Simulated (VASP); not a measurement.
A run of VASP 6.6.1 is set up as follows.

INCAR

```
SYSTEM = TaS2
PREC = Accurate
ENCUT = 520
EDIFF = 1E-7
ISMEAR = 0
SIGMA = 0.05
LREAL = .FALSE.
LASPH = .TRUE.
NELM = 60
ALGO = Fast
ISIF = 2
LWAVE = .FALSE.
LCHARG = .FALSE.
LDIPOL = .TRUE.
IDIPOL = 3
DIPOL = 0.5 0.5 0.500
GGA = PE
NBANDS = 18
LVHAR = .TRUE.
LVACPOTAV = .TRUE.
```

KPOINTS

```
regular mesh
0
G
  18 18 1
  0 0 0
```

File POSCAR:

```
TaS2                                    
1.0
    3.3398581772     -0.0000000000      0.0000000000
   -1.6699290886      2.8924020285     -0.0000000000
    0.0000000000      0.0000000000     20.7904773326
  Ta              S             
     1     2
Direct
     0.0000000000000000    0.0000000000000000    0.5000000000000000
     0.3333333329999988    0.6666666670000012    0.4247804184655132
     0.3333333329999988    0.6666666670000012    0.5752195815344868
```

Potentials or basis: VASP PAW PBE potentials, release 64 (Ta_pv, S).

The run is started by

```console
$ cat potpaw_PBE.64/Ta_pv/POTCAR potpaw_PBE.64/S/POTCAR > POTCAR
$ mpirun -np 1 vasp_std > vasp.out
```

(1) Predict the band gap on the k mesh.

(2) What does it give for the largest force?

(3) What does it give for the work function of the lower face?

## Answers

(1) none (metal or under the smearing width).

(2) 0.012 eV/Å.

(3) 5.91 eV.

Timing: the PBE single point behind this (3 atoms in its input) took 3.2 min on one MPI rank of Intel Xeon Platinum 8559C (Emerald Rapids). The host was shared with other jobs.
